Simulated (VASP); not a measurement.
A run of VASP 6.6.1 is set up as follows.

File INCAR:

```
SYSTEM = NiSe
PREC = Accurate
ENCUT = 520
EDIFF = 1E-6
ISMEAR = 0
SIGMA = 0.05
LREAL = .False.
LASPH = .True.
NELM = 100
ALGO = Normal
ISIF = 2
LWAVE = .False.
LCHARG = .False.
ISPIN = 2
MAGMOM = 1 -1 0 0
LORBIT = 11
LMAXMIX = 4
LDAU = .True.
LDAUTYPE = 2
LDAUL = 2 -1
LDAUU = 5.5 0
LDAUJ = 0 0
LDAUPRINT = 1
GGA = PS
NBANDS = 28
```

KPOINTS

```
Automatic mesh
0
Gamma
  7 7 4
  0 0 0
```

POSCAR

```
NiSe
1.0
    3.6613011600      0.0000000000      0.0000000000
   -1.8306505800      3.1707798200      0.0000000000
    0.0000000000      0.0000000000      5.3562009500
Ni Se
2 2
Direct
    0.0000000000      0.0000000000      0.0000000000
    0.0000000000      0.0000000000      0.5000000000
    0.3333333333      0.6666666667      0.2500000000
    0.6666666667      0.3333333333      0.7500000000
```

Potentials or basis: VASP PAW PBE potentials, release 64 (Ni, Se).

Launch:

```bash
$ cat potpaw_PBE.64/Ni/POTCAR potpaw_PBE.64/Se/POTCAR > POTCAR
$ mpirun -np 1 vasp_std > vasp.out
```

Task: Estimate the net moment.

Result: 0.00 μB per cell.

Task: Estimate the band gap on the k mesh.

Result: 0.10 eV, indirect (least direct gap 0.82 eV).

Task: Estimate the pressure.

Result: 1.0 GPa.

Stress tensor (GPa, compression positive):
```
0.33 0.00 0.00
0.00 0.33 0.00
0.00 0.00 2.35
```

Caveat: the PAW data sets were made with another functional, which shifts forces and pressure a little; an odd mesh through Γ misses points on the zone boundary, where band edges often lie.

Run time: the PBEsol+U single point behind this (4 atoms in its input) needed 47 s of wall time on one MPI rank of Intel Xeon 6975P-C (Granite Rapids). The host was shared with other jobs.
